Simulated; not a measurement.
Space group I4/mmm (No. 139). a = 4.165 Å, b = 4.165 Å, c = 9.616 Å, α = 90.00°, β = 90.00°, γ = 90.00°
| atom | site | symmetry | x | y | z |
| --- | --- | --- | --- | --- | --- |
| Y | 2a | 4/mmm | 0.0000 | 0.0000 | 0.0000 |
| Si | 4e | 4mm | 0.0000 | 0.0000 | 0.3702 |
| Os | 4d | -4m2 | 0.0000 | 0.5000 | 0.2500 |

Equation of state of this YSi₂Os₂ structure (not necessarily the ground state), with shape and atoms relaxed at each volume where symmetry leaves them free. It has no gap at any of these volumes. The calculation used DFT r2SCAN, scalar-relativistic, plane waves, PAW.

Settings: cutoff 500 eV, Γ-centred mesh 12×12×12 on the computed 5-atom cell, Gaussian smearing of 0.10 eV; no spin polarisation.

```
V (Å³/atom) E − E(largest V) (meV/atom) P (GPa)
     14.683                        97.10    30.85
     15.183                        16.33    21.05
     15.684                       -36.19    12.76
     16.184                       -64.88     5.79
     16.685                       -73.61     0.00
     17.185                       -65.85    -4.78
     17.686                       -44.67    -8.66
     18.353                         0.00   -12.65
```

Question: Fit a third-order Birch–Murnaghan equation to E(V).

Answer: V0 = 16.69 Å³/atom, B0 = 173 GPa, B0' = 5.3.

Spin-orbit coupling is left out, which matters for the bands of heavy elements.

Wall times with 5 atoms in the input, where recorded: r2SCAN fixed-volume relaxation (7 runs), 3.2 to 3.8 min each; r2SCAN cell relaxation, 4 min. They ran on one thread of Arm Neoverse V1. Launch command: `dft run input.yaml --threads 1 --pin off --max-ram 2560MiB --backend cpu --events-out ev --progress --plain --runs-dir out`. Each time covers all that its run computed. The hosts were shared, so the times are rough. The program was a development build.
